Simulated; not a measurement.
Crystal: TiSeS.

```xyz
3
Lattice="3.4883 0.0000 0.0000 -1.7441 3.0209 0.0000 0.0000 0.0000 6.1819" Properties=species:S:1:pos:R:3 pbc="T T T"
Se    1.7441    1.0070    1.5035
Ti    0.0000    2.0140    6.0952
S     0.0000    0.0000    4.7651
```

The cell comes from a database or a generator and needn't be the stable form of this composition.

```yaml
Program: an electronic-structure code
Task: relaxation of cell and atoms
Functional: PBEsol
Dispersion: D4
Potentials_or_basis: built-in PAW
Cutoff: "420 eV (not typed: the program's choice for these potentials)"
k_mesh: 9 × 9 × 5
Occupations: fermi-dirac, width 0.05 eV
Spin: no spin polarisation
```

At the start: volume 21.71 Å³/atom.

Q: How do energy, volume and symmetry change on relaxing?

A: It ends after 7 steps and the volume is 18.73 Å³/atom (-13.7 %); space group P3m1 (No. 156, to 0.05 Å).

The path:
```
step  energy change (eV)  largest force (eV/Å)  volume (Å³)
   1              0.0000                0.1615        65.14
   2             -0.0781                0.2930        56.34
   3             -0.1072                0.0961        56.73
   4             -0.1118                0.0493        55.77
   5             -0.1127                0.0047        56.37
   6             -0.1127                0.0028        56.19
   7             -0.1120                0.0029        56.19
```

Final structure:
```xyz
3
Lattice="3.3840 0.0000 0.0000 -1.6920 2.9307 0.0000 0.0000 0.0000 5.6657" Properties=species:S:1:pos:R:3 pbc="T T T"
Se    1.6920    0.9769    1.5301
Ti    0.0000    1.9538    5.5831
S     0.0000    0.0000    4.2181
```

Caveat: the plane-wave basis is chosen anew once the cell has moved, so the energies of steps on either side of that aren't comparable; the PAW data sets come from PBE, with cores solved anew for the run's functional, which leaves a small shift of forces and pressure.

The PBEsol+D4 cell relaxation behind this (3 atoms in its input) took 56 s (wall time) on 2 threads of Intel Xeon at 2.5 GHz (Skylake/Cascade Lake), with a peak memory of 0.46 GiB. The command was `dft run input.yaml --threads 2 --pin off --max-ram 5632MiB --backend cpu --events-out ev --progress --plain --runs-dir out`. The host was shared, and the program was a development build.
